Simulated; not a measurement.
A crystal relaxed with r2SCAN in a PAW code has space group Pm-3m (No. 221) and a = 4.466 Å.

```
atom  site       x       y       z
  Xx    3d  0.5000  0.0000  0.0000
  Cl    1b  0.5000  0.5000  0.5000
   O    1a  0.0000  0.0000  0.0000
```

With r2SCAN the gap is 2.74 eV and direct, at Γ. With HSE06 the gap is 3.58 eV and direct, at Γ. The PBE gap is direct at Γ: 2.19 eV. Meshes: r2SCAN 6×6×6, HSE06 4×4×4, PBE 6×6×6. r2SCAN's ε∞ is 2.7 in all directions.

Question: Which element is Xx?
A. Li
B. K
C. Na
D. H

Answer: C. Xx is Na: a 5-atom cell of Na3OCl started from a crystallographic database. Around Na lie 2 O at 2.23 Å and 4 Cl at 3.16 Å; around Cl lie 12 Na at 3.16 Å; around O lie 6 Na at 2.23 Å.

The values are computed, spin-unpolarised, and not measurements.

The meshes of the hybrids are coarse, so their gaps aren't converged to the digits shown.

Timing: 8 timed runs behind this (inputs of 5 atoms) needed 2.3 to 64 s of wall time each (median 12 s), on 2 threads of AMD EPYC 7R13 (Zen 3), plus one NVIDIA H100 GPU for 2 of the runs. The hosts were shared with other jobs. The program was a development build.
